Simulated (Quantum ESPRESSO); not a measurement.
**TiAu: relaxation of cell and atoms with PBEsol+rVV10**

TiAu:

```xyz
2
Lattice="3.2540 0.0000 0.0000 0.0000 3.2540 0.0000 0.0000 0.0000 3.2540" Properties=species:S:1:pos:R:3 pbc="T T T"
Au    0.0000    0.0000    0.0000
Ti    1.6270    1.6270    1.6270
```

Measurements of this composition are mostly on another form, of space group No. 51.

```
Program             : Quantum ESPRESSO 7.5
Task                : relaxation of cell and atoms
Functional          : PBEsol
Dispersion          : rVV10
Potentials or basis : GBRV 1.5 PBEsol
Cutoff              : 612 eV
Density cutoff      : 4898 eV
k mesh              : 8 × 8 × 8
Occupations         : fermi-dirac, width 0.05 eV
Spin                : no spin polarisation
ASE optimiser       : FIRE
rVV10 parameter b   : 6.3
Mixing beta         : 0.5
Most SCF iterations : 120
SCF threshold       : 4e-10 Ry
```

The relaxed volume is 16.21 Å³/atom, the relaxed cell is a = 3.189 Å, b = 3.189 Å, c = 3.189 Å, α = 90.00°, β = 90.00°, γ = 90.00° and the space group after relaxing (to 0.05 Å) is Pm-3m (No. 221). The energy gained by relaxing is 31.6 meV/atom, the ionic steps are 15 and the pressure after relaxing is -0.2 GPa. The band gap on the k mesh is none (metal or under the smearing width).

Step by step:
| step | energy change (eV) | largest force (eV/Å) | pressure (GPa) | volume (Å³) |
| --- | --- | --- | --- | --- |
| 1 | 0.0000 | 0.0000 | -9.34 | 34.46 |
| 2 | -0.0266 | 0.0000 | -7.31 | 33.94 |
| 3 | -0.0564 | 0.0000 | -3.36 | 33.05 |
| 4 | -0.0607 | 0.0000 | 2.10 | 32.01 |
| 5 | -0.0610 | 0.0000 | 1.95 | 32.03 |
| 6 | -0.0616 | 0.0000 | 1.69 | 32.08 |
| 7 | -0.0622 | 0.0000 | 1.29 | 32.15 |
| 8 | -0.0628 | 0.0000 | 0.81 | 32.24 |
| 9 | -0.0631 | 0.0000 | 0.30 | 32.33 |
| 10 | -0.0632 | 0.0000 | -0.23 | 32.43 |
| 11 | -0.0632 | 0.0000 | -0.23 | 32.43 |
| 12 | -0.0632 | 0.0000 | -0.22 | 32.43 |
| 13 | -0.0632 | 0.0000 | -0.21 | 32.43 |
| 14 | -0.0632 | 0.0000 | -0.20 | 32.42 |
| 15 | -0.0632 | 0.0000 | -0.18 | 32.42 |

Final structure:
```
Au Ti
1.0
     3.18866    0.00000    0.00000
     0.00000    3.18866    0.00000
     0.00000    0.00000    3.18866
Au Ti
1 1
Direct
  0.00000 0.00000 0.00000
  0.50000 0.50000 0.50000
```

Levels at points of the mesh, in eV from the Fermi level:
```csv
k point,band 10,band 11,band 12,band 13,band 14,band 15
"(0.00, 0.00, 0.00)",-4.59,0.28,0.28,2.13,2.13,2.13
"(0.00, 0.00, -0.50)",-4.18,-2.44,-0.95,0.21,0.21,1.52
"(0.00, -0.50, -0.50)",-2.14,-0.45,-0.45,0.76,2.13,2.13
"(-0.50, -0.50, -0.50)",-2.15,-2.15,-2.15,2.39,2.39,2.60
```

Run time: 9.2 min on 2 MPI ranks on Intel(R) Xeon(R) Processor @ 2.50GHz (Skylake/Cascade Lake) (shared host), peak memory 0.3 GiB a rank.

Caveat: rVV10's parameter b was fitted to another functional; pairwise dispersion overbinds metals, which lowers pressure and volume. The run has no spin-orbit coupling, so splittings on Au are missing.
